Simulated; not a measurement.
A 6-atom cell of H₄NBr started from a crystallographic database with hydrogen sites as listed, relaxed with r2SCAN+rVV10: 4 runs in a PAW code, each a construction of maximally localised Wannier functions. It is cubic, P-43m (No. 215); conventional cell a = 3.986 Å, 10.55 Å³ an atom. H has 1 N at 1.03 Å and 1 Br at 2.42 Å; Br has 4 H at 2.42 Å; N has 4 H at 1.03 Å. Calculated for a static, non-magnetic cell.

```
H Br N
1.0
     3.98575    0.00000    0.00000
     0.00000    3.98575    0.00000
     0.00000    0.00000    3.98575
H Br N
4 1 1
Direct
  0.14957 0.14957 0.14957
  0.14957 0.85043 0.85043
  0.85043 0.85043 0.14957
  0.85043 0.14957 0.85043
  0.50000 0.50000 0.50000
  0.00000 0.00000 0.00000
```

Windows count from the top of the filled bands; a dash means that no such window was set (without an outer window there is no disentanglement).

```json
{"functional": "PBE", "SCF mesh": "6×6×6", "trial orbitals": "N s, N p, Br s, Br p", "functions": "8", "mesh": "4×4×4", "window (eV)": "–", "frozen (eV)": "–", "Ω total (Å²)": "7.29", "Ω invariant (Å²)": "6.24", "largest spread (Å²)": "1.26", "least projectability": "0.90", "interpolation miss of the model's filled bands (eV, to the nearest computed level)": "0.039"}
{"functional": "PBE", "SCF mesh": "6×6×6", "trial orbitals": "N s, N p, Br s, Br p", "functions": "8", "mesh": "6×6×6", "window (eV)": "–", "frozen (eV)": "–", "Ω total (Å²)": "7.48", "Ω invariant (Å²)": "6.44", "largest spread (Å²)": "1.29", "least projectability": "0.90", "interpolation miss of the model's filled bands (eV, to the nearest computed level)": "0.008"}
{"functional": "PBE", "SCF mesh": "6×6×6", "trial orbitals": "N p, Br p", "functions": "6", "mesh": "4×4×4", "window (eV)": "–", "frozen (eV)": "–", "Ω total (Å²)": "7.86", "Ω invariant (Å²)": "7.73", "largest spread (Å²)": "1.69", "least projectability": "0.83", "interpolation miss of the model's filled bands (eV, to the nearest computed level)": "0.041"}
{"functional": "r2SCAN", "SCF mesh": "6×6×6", "trial orbitals": "N s, N p, Br s, Br p", "functions": "8", "mesh": "4×4×4", "window (eV)": "–", "frozen (eV)": "–", "Ω total (Å²)": "7.20", "Ω invariant (Å²)": "6.13", "largest spread (Å²)": "1.24", "least projectability": "0.90", "interpolation miss of the model's filled bands (eV, to the nearest computed level)": "0.034"}
```

For N s, N p, Br s, Br p with PBE the spread goes 7.29 Å² (4×4×4), 7.48 Å² (6×6×6): finite differences on a coarse mesh understate it.

The runs are scalar-relativistic, without spin-orbit coupling.

Run times: 4 timed runs behind this (inputs of 6 atoms) needed 1.7 to 3.3 s of wall time each, on 2 threads of AMD EPYC 7R13 (Zen 3). Launch command: `dft run input.yaml --threads 2 --pin off --max-ram 18432MiB --backend cpu --events-out ev --progress --plain --runs-dir out`. The hosts were shared, so the times are rough. The program was a development build.
